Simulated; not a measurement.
Level of theory: DFT PBE, scalar-relativistic, plane waves, PAW. Cutoff 420 eV, Γ-centred meshes of about 0.25 Å⁻¹ or finer for metals and 0.3 Å⁻¹ for insulators (2π included), Gaussian smearing. No spin polarisation.

Relaxed structures of NbPS, with energies over the first row. Coordination counts P or S atoms around Nb (for each partner element, those within 1.25 times its shortest distance or 1.15 times the sum of covalent radii, where it is the nearest in units of that sum or under 1.3).

```json
{"#": "1", "form": "C2/m", "sites": "Nb 4i; P 4i; S 4i", "V (Å³/atom)": "16.2", "coordination": "Nb 8", "ΔE (meV/atom)": "0"}
{"#": "2", "form": "C2/m", "sites": "Nb 4i; P 4i; S 4i", "V (Å³/atom)": "16.7", "coordination": "Nb 8", "ΔE (meV/atom)": "19"}
```

A further structure, relaxed alike:

```cif
data_structure
_symmetry_space_group_name_H-M 'Immm'
_symmetry_Int_Tables_number 71
_cell_length_a 3.4616
_cell_length_b 4.7287
_cell_length_c 11.9952
_cell_angle_alpha 90.000
_cell_angle_beta 90.000
_cell_angle_gamma 90.000
_cell_volume 196.35
loop_
_atom_site_label
_atom_site_type_symbol
_atom_site_symmetry_multiplicity
_atom_site_Wyckoff_symbol
_atom_site_fract_x
_atom_site_fract_y
_atom_site_fract_z
_atom_site_occupancy
Nb1 Nb 4 j 0.00000 0.50000 0.62376 1
P1 P 4 g 0.00000 0.73792 0.00000 1
S1 S 4 i 0.50000 0.50000 0.78704 1
```

Q: Place it among the others.

A: It is the lowest, 90 meV/atom below row 1, with space group Immm (No. 71) and 16.4 Å³/atom. Counting P or S atoms around Nb, this cell and row 1 both have Nb 8. This cell and row 1 both hold P–P pairs. Nb has 4 S at 2.60–2.61 Å, 4 P at 2.60 Å and 1 Nb at 2.97 Å; P has 1 P at 2.25 Å, 1 P at 2.48 Å and 4 Nb at 2.60 Å; S is surrounded by 4 Nb at 2.60–2.61 Å.

For metals, differences of a few meV/atom aren't resolved. With atoms moved at random, the further cell came back. Row 1 and row 2 had no clear such test and can be saddle points. The further cell has the structure into which a cell as deposited in COD relaxes. Some structure types and database cells were kept out of the candidates from the start, so a known form may be missing.

Wall-clock times, where recorded: PBE cell relaxation (4 runs, 6 atoms), 2.7 to 6 min each on one thread; PBE phonon run, 14 min on 3 threads. They ran on Intel Xeon Platinum 8259CL (Skylake/Cascade Lake). Launch command of the longest: `dft run input.yaml --threads 3 --pin off --max-ram 7680MiB --backend cpu --events-out ev --progress --plain --runs-dir out`. The times give a sense of scale, and aren't a controlled comparison. The hosts were shared, so the times are rough. The program was a development build.
